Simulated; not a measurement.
## Ti2SnC: single point with PBEsol

The system is Ti2SnC.

```xyz
8
Lattice="3.1702 0.0000 0.0000 -1.5851 2.7455 0.0000 0.0000 0.0000 13.6952" Properties=species:S:1:pos:R:3 pbc="T T T"
Sn    1.5903    0.9109    3.4589
Sn    0.0485    1.8324   10.3063
Ti    1.6010    0.9012   12.5738
Ti    1.6070    0.8547    7.9716
Ti    0.0023    1.7979    5.7354
Ti   -0.0269    1.8019    1.1005
C    -0.0160    0.0141    6.8462
C    -0.0139    0.0073    0.0270
```

The cell comes from a database or a generator and needn't be the stable form of this composition.

The cell isn't the ideal one: atoms moved at random, drawn with an rms of 0.05 Å.

```json
{"Program": "unnamed code", "Task": "single point", "Functional": "PBEsol", "Potentials or basis": "built-in PAW", "Cutoff": "420 eV (not typed: the program's choice for these potentials)", "k mesh": "10 × 10 × 2", "Occupations": "fermi-dirac, width 0.05 eV", "Spin": "no spin polarisation"}
```

```
Pressure               : -3.8 GPa
Largest force          : 0.923 eV/Å
Band gap on the k mesh : none (metal or under the smearing width)
```

Forces on the atoms (eV/Å):
```
Sn  -0.040 -0.036 -0.340
Sn  -0.081 -0.062 -0.312
Ti  -0.213  0.132  0.558
Ti  -0.283  0.570 -0.173
Ti  -0.097  0.332  0.364
Ti   0.168  0.298  0.240
C    0.417 -0.819  0.092
C    0.130 -0.415 -0.429
```

Stress tensor (GPa, compression positive):
```
-4.25 -0.14  0.22
-0.14 -4.12  0.41
 0.22  0.41 -2.90
```

Levels at points of the mesh, in eV from the Fermi level:
```tsv
k point	band 39	band 40	band 41	band 42	band 43	band 44	band 45	band 46
(0.00, 0.00, 0.00)	0.27	0.29	0.30	0.31	0.34	0.50	1.15	1.19
(0.00, 0.00, -0.50)	0.29	0.29	0.30	0.32	0.40	0.44	1.20	1.22
(0.00, -0.50, 0.00)	-2.11	-2.00	-1.60	-1.55	1.09	1.19	1.50	1.83
(0.00, -0.50, -0.50)	-2.07	-2.04	-1.59	-1.56	1.28	1.33	1.41	1.43
(-0.50, 0.00, 0.00)	-2.09	-1.98	-1.57	-1.54	1.08	1.18	1.48	1.83
(-0.50, 0.00, -0.50)	-2.06	-2.02	-1.56	-1.54	1.26	1.31	1.39	1.44
(-0.50, -0.50, 0.00)	-2.11	-2.00	-1.60	-1.57	1.08	1.20	1.51	1.85
(-0.50, -0.50, -0.50)	-2.08	-2.04	-1.59	-1.57	1.27	1.32	1.40	1.47
```

Run time: 14 s on 4 threads of AMD EPYC 7R13 Processor (Zen 3), on a shared host, peak memory 0.78 GiB.

Caveat: the PAW data sets come from PBE, with cores solved anew for the run's functional, which leaves a small shift of forces and pressure.
